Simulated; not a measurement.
**TaHO₃ — coordination and 17O quadrupole coupling**

Cell: a Materials Project structure (computed, not necessarily an observed phase).

Space group I4_1/amd:1 (No. 141); a = 7.7552, c = 10.2359 Å.

```csv
site,Wyckoff,site symmetry,x,y,z
Ta,8c,.2/m.,0.7500,0.5000,0.3750
H,8e,2mm.,0.0000,0.0000,0.6989
O9,8e,2mm.,0.0000,0.0000,0.7939
O10,16g,..2,0.6753,0.3247,0.5000
```

One atom of each set is listed; the run and its k-mesh use a cell of 20 atoms with edges of 7.50, 7.50, 7.50 Å.

Computed with an electronic-structure code: DFT, PBE, plane waves and PAW, scalar-relativistic, 420 eV cutoff, Γ-centred 4×4×4 k-points, Fermi–Dirac smearing 0.02 eV.

Q(17O) = -25.58 mb.

(1) Rank these O sites by |C_Q|, smallest first.
A. O10: 2 Ta at 1.95 Å, angle 147°
B. O9: 1 H at 0.97 Å, 2 Ta at 2.11 Å

Results:

(1) A (0.579 MHz, η = 0.10), B (7.11 MHz, η = 0.89).

Like point charges on the first shell alone (each adding as 1/d³) would give the same order.

Without spin–orbit coupling the gradients at and beside Ta can be off by some per cent, at some sites by more.

Timing: the run behind this (20 atoms in its input) took 21 s of wall time on one thread of Intel Xeon Platinum 8488C (Sapphire Rapids). Command: `dft run input.yaml --threads 1 --pin off --max-ram 2560MiB --backend cpu --events-out ev --progress --plain --runs-dir out`. The host was shared, and the program was a development build.
